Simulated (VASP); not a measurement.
# HgS: band structure with HF

HgS:

```
Hg S
1.0
     0.00000    2.92585    2.92585
     2.92585    0.00000    2.92585
     2.92585    2.92585    0.00000
Hg S
1 1
Direct
  0.00000 0.00000 0.00000
  0.75000 0.75000 0.75000
```

Measurements of this composition are mostly on another form, of space group No. 152.

```yaml
Program: VASP 6.6.1
Task: band structure
Functional: HF
Potentials_or_basis: VASP PAW PBE potentials, release 64 (Hg, S)
Cutoff: 520 eV
k_mesh: 4 × 4 × 4
Occupations: fermi-dirac, width 0.05 eV
Spin: no spin polarisation
Grid_for_exact_exchange_PRECFOCK: Normal
Exchange_at_q_=_0: truncated
Further_INCAR_settings: ALGO = Normal; EDIFF = 1e-07
```

```
Pressure                : 7.6 GPa
Band gap on the k mesh  : 6.68 eV, direct
Band gap along the path : 6.68 eV, direct
```

Levels at the corners of the path, in eV from the valence-band top:
| point | band 5 | band 6 | band 7 | band 8 | band 9 | band 10 | band 11 | band 12 | band 13 |
| --- | --- | --- | --- | --- | --- | --- | --- | --- | --- |
| Γ | -9.80 | -9.80 | 0.00 | 0.00 | 0.00 | 6.68 | 13.55 | 13.55 | 13.55 |
| X | -9.66 | -9.23 | -6.19 | -3.05 | -3.05 | 9.97 | 10.67 | 16.61 | 19.18 |
| X | -9.66 | -9.23 | -6.19 | -3.05 | -3.05 | 9.97 | 10.67 | 16.61 | 19.32 |
| W | -9.84 | -8.87 | -6.33 | -3.50 | -3.20 | 12.06 | 12.23 | 14.51 | 15.01 |
| W | -9.84 | -8.87 | -6.33 | -3.50 | -3.20 | 12.06 | 12.23 | 14.51 | 15.01 |
| K | -9.74 | -8.97 | -6.31 | -3.79 | -2.49 | 10.67 | 12.17 | 15.68 | 16.80 |
| K | -9.74 | -8.97 | -6.31 | -3.79 | -2.49 | 10.67 | 12.17 | 15.66 | 16.79 |
| Γ | -9.80 | -9.80 | 0.00 | 0.00 | 0.00 | 6.68 | 13.55 | 13.55 | 13.55 |
| Γ | -9.80 | -9.80 | 0.00 | 0.00 | 0.00 | 6.68 | 13.55 | 13.55 | 13.55 |
| L | -9.75 | -9.30 | -6.88 | -1.29 | -1.29 | 8.92 | 14.30 | 14.30 | 14.68 |
| L | -9.75 | -9.30 | -6.88 | -1.29 | -1.29 | 8.92 | 14.30 | 14.30 | 14.68 |
| U | -9.74 | -8.97 | -6.31 | -3.79 | -2.49 | 10.67 | 12.17 | 15.67 | 16.86 |
| U | -9.74 | -8.97 | -6.31 | -3.79 | -2.49 | 10.67 | 12.17 | 15.67 | 16.80 |
| W | -9.84 | -8.87 | -6.33 | -3.50 | -3.20 | 12.06 | 12.23 | 14.51 | 15.01 |
| W | -9.84 | -8.87 | -6.33 | -3.50 | -3.20 | 12.06 | 12.23 | 14.51 | 15.01 |
| L | -9.75 | -9.30 | -6.88 | -1.29 | -1.29 | 8.92 | 14.30 | 14.30 | 14.68 |
| L | -9.75 | -9.30 | -6.88 | -1.29 | -1.29 | 8.92 | 14.30 | 14.30 | 14.68 |
| K | -9.74 | -8.97 | -6.31 | -3.79 | -2.49 | 10.67 | 12.17 | 15.66 | 16.80 |
| U | -9.74 | -8.97 | -6.31 | -3.79 | -2.49 | 10.67 | 12.17 | 15.67 | 17.38 |
| X | -9.66 | -9.23 | -6.19 | -3.05 | -3.05 | 9.97 | 10.67 | 16.61 | 19.18 |

Wall time 50 min on 1 thread of Intel(R) Xeon(R) Platinum 8488C (Sapphire Rapids), with other jobs on the host, peak memory 0.21 GiB.

Caveat: the k mesh is coarse (spacing up to 0.46 Å⁻¹), so the values aren't converged, least of all with exact exchange; the PAW data sets were made with another functional, which shifts forces and pressure a little; spin-orbit coupling is left out, which moves the levels of the heavy elements.
